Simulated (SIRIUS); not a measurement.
Input of a SIRIUS 7.10.0 run:

Contents of sirius.json:

```json
{
  "control": {
    "processing_unit": "cpu",
    "verbosity": 2,
    "num_bands_to_print": 16,
    "print_forces": true,
    "print_stress": true
  },
  "parameters": {
    "electronic_structure_method": "pseudopotential",
    "xc_functionals": ["XC_GGA_X_PBE", "XC_GGA_C_PBE"],
    "gk_cutoff": 9.0,
    "pw_cutoff": 18.0,
    "ngridk": [8, 8, 8],
    "shiftk": [0, 0, 0],
    "smearing": "fermi_dirac",
    "smearing_width": 0.0018374661,
    "num_bands": 16,
    "num_mag_dims": 0,
    "num_dft_iter": 100,
    "energy_tol": 1e-08,
    "density_tol": 1e-06
  },
  "iterative_solver": {
    "type": "davidson",
    "min_tolerance": 1e-10
  },
  "mixer": {
    "type": "anderson",
    "beta": 0.7,
    "max_history": 8
  },
  "settings": {
    "tol_ne": 1e-10
  },
  "unit_cell": {
    "lattice_vectors": [
      [0.0, 5.149976121136, 5.149976121136],
      [5.149976121136, 0.0, 5.149976121136],
      [5.149976121136, 5.149976121136, 0.0]
    ],
    "atom_coordinate_units": "lattice",
    "atom_types": ["Ga", "P"],
    "atom_files": {
      "P": "P.json",
      "Ga": "Ga.json"
    },
    "atoms": {
      "Ga": [
        [-0.001386, -0.015723, 0.017407]
      ],
      "P": [
        [0.747624, 0.747128, 0.752814]
      ]
    }
  }
}
```

Potentials or basis: PseudoDojo 0.4.1 PBE standard (scalar relativistic).

Run with:

```bash
$ upf_to_json P.upf
$ upf_to_json Ga.upf
$ OMP_NUM_THREADS=1 sirius.scf --input=sirius.json --output=out.json --task=0
```

Question: Estimate the band gap on the k mesh.

Answer: 1.44 eV.

Question: Predict the largest force.

Answer: 0.556 eV/Å.

Stress tensor (GPa, compression positive):
```
 2.74  1.04 -1.35
 1.04  2.66 -0.28
-1.35 -0.28  2.69
```

A k mesh can miss the band edges.

Run time: the PBE single point behind this (2 atoms in its input) took 7.5 min of wall time on one thread of Arm Neoverse V1. The host was shared, so the time is rough.
